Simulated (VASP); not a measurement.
Crystal: TeO2.

```
Te O
1.0
     4.80820    0.00000    0.00000
     0.00000    4.80820    0.00000
     0.00000    0.00000    7.61200
Te O
4 8
Direct
  0.02680 0.02680 0.00000
  0.47320 0.52680 0.25000
  0.97320 0.97320 0.50000
  0.52680 0.47320 0.75000
  0.13860 0.25760 0.18620
  0.24240 0.63860 0.43620
  0.86140 0.74240 0.68620
  0.75760 0.36140 0.93620
  0.63860 0.24240 0.56380
  0.74240 0.86140 0.31380
  0.36140 0.75760 0.06380
  0.25760 0.13860 0.81380
```

The cell isn't the ideal one: ions relaxed at fixed cell.

- Program: VASP 6.6.1
- Task: relaxation of the atoms
- Functional: PBE
- Potentials or basis: VASP PAW PBE potentials, release 64 (Te, O)
- Cutoff: 520 eV
- k mesh: 4 × 4 × 3
- Occupations: fermi-dirac, width 0.02 eV
- Spin: no spin polarisation

At the start: pressure 7.8 GPa; volume 14.67 Å³/atom.

**Question.** Where does the relaxation end?

**Answer.** Over 12 steps the energy falls by 11.8 meV/atom; space group P4_12_12 (No. 92, to 0.05 Å).

Step by step:
| step | energy change (eV) | largest force (eV/Å) | pressure (GPa) |
| --- | --- | --- | --- |
| 1 | 0.0000 | 1.0999 | 7.76 |
| 2 | -0.0716 | 0.5273 | 1.34 |
| 3 | -0.1140 | 0.2286 | 3.64 |
| 4 | -0.1291 | 0.1374 | 3.26 |
| 5 | -0.1376 | 0.0551 | 2.71 |
| 6 | -0.1388 | 0.0450 | 2.64 |
| 7 | -0.1406 | 0.0582 | 2.42 |
| 8 | -0.1414 | 0.0339 | 2.55 |
| 9 | -0.1417 | 0.0238 | 2.67 |
| 10 | -0.1417 | 0.0333 | 2.71 |
| 11 | -0.1419 | 0.0259 | 2.69 |
| 12 | -0.1421 | 0.0162 | 2.67 |

Final structure:
```cif
data_structure
_symmetry_space_group_name_H-M 'P 1'
_symmetry_Int_Tables_number 1
_cell_length_a 4.8082
_cell_length_b 4.8082
_cell_length_c 7.6120
_cell_angle_alpha 90.000
_cell_angle_beta 90.000
_cell_angle_gamma 90.000
_cell_volume 175.98
loop_
_atom_site_label
_atom_site_type_symbol
_atom_site_fract_x
_atom_site_fract_y
_atom_site_fract_z
_atom_site_occupancy
Te1 Te 0.02022 0.02022 0.00000 1
Te2 Te 0.47978 0.52022 0.25000 1
Te3 Te 0.97978 0.97978 0.50000 1
Te4 Te 0.52022 0.47978 0.75000 1
O1 O 0.13777 0.25361 0.19088 1
O2 O 0.24639 0.63777 0.44088 1
O3 O 0.86223 0.74639 0.69088 1
O4 O 0.75361 0.36223 0.94088 1
O5 O 0.63777 0.24639 0.55912 1
O6 O 0.74639 0.86223 0.30912 1
O7 O 0.36223 0.75361 0.05912 1
O8 O 0.25361 0.13777 0.80912 1
```

The PBE relaxation behind this (12 atoms in its input) took 13 min of wall time on one MPI rank of AMD EPYC 7R13 (Zen 3). The command was `mpirun -np 1 vasp_std > vasp.out`. The host was shared, so the time is rough.
